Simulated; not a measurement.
**Convergence of Si$_{7}$Ge with the plane-wave cutoff**

Level of theory: DFT PBE, scalar-relativistic, plane waves, PAW.

```cif
data_structure
_symmetry_space_group_name_H-M 'P 1'
_symmetry_Int_Tables_number 1
_cell_length_a 5.4654
_cell_length_b 5.4654
_cell_length_c 5.4654
_cell_angle_alpha 90.000
_cell_angle_beta 90.000
_cell_angle_gamma 90.000
_cell_volume 163.25
loop_
_atom_site_label
_atom_site_type_symbol
_atom_site_fract_x
_atom_site_fract_y
_atom_site_fract_z
_atom_site_occupancy
Si1 Si 0.25262 0.25262 0.25262 1
Si2 Si 0.00000 0.50000 0.50000 1
Si3 Si 0.50000 0.50000 0.00000 1
Si4 Si 0.50000 0.00000 0.50000 1
Si5 Si 0.74738 0.25262 0.74738 1
Si6 Si 0.74738 0.74738 0.25262 1
Si7 Si 0.25262 0.74738 0.74738 1
Ge1 Ge 0.00000 0.00000 0.00000 1
```

```json
{
 "Γ-centred k-mesh": "8×8×8",
 "occupation rule": "Gaussian smearing, 0.02 eV",
 "spin treatment": "unpolarised",
 "valence charge of the PAW sets": "Si 4, Ge 14"
}
```

The atoms stay fixed while the plane-wave cutoff is varied. ΔE is the energy extrapolated to zero smearing, less that of the reference run (850 eV). The cell isn't necessarily relaxed at this level. Pressure is positive in compression and holds a correction for the finite cutoff (Pulay stress).

Times are rough; the reference took 52 s on 2 threads of Intel(R) Xeon(R) Processor @ 2.50GHz (Skylake/Cascade Lake), with other jobs on the host, peak memory 0.8 GiB.

(1) Tried: 150, 200, 250, 300, 350, 380, 420, 460, 520, 600, 700, 850 eV. From which plane-wave cutoff on does the energy per atom stay within 100, 10 and 1 meV of the reference?

Answers

(1) 300 for 100 meV, 350 for 10 meV, 420 for 1 meV. The reference itself isn't shown to be converged. At 350 eV, where the energy is within 10 meV, force components already agree to within 0.001 eV/Å, where the largest force is 0.048 eV/Å.

```
cutoff (eV)  ΔE (meV/atom) P (GPa) largest change of a force component (eV/Å) gap on mesh (eV) plane waves at Γ  wall time (s)
        150           6046     0.59                                       0.358             0.162               691            5.5
        200           1179     2.85                                       0.053             0.342              1021            6.9
        250            202     1.92                                       0.002             0.373              1419            8.8
        300           32.5     1.78                                       0.001             0.395              1935             10
        350           4.95     1.74                                       0.000             0.395              2469             11
        380           1.56     1.73                                       0.000             0.396              2777             15
        420           0.39     1.73                                       0.000             0.396              3191             21
        460           0.19     1.72                                       0.000             0.396              3743             18
        520           0.11     1.72                                       0.000             0.396              4385             23
        600           0.05     1.72                                       0.000             0.396              5449             26
        700           0.03     1.72                                       0.000             0.396              6931             29
        850           0.00     1.72                                       0.000             0.396              9093             52
```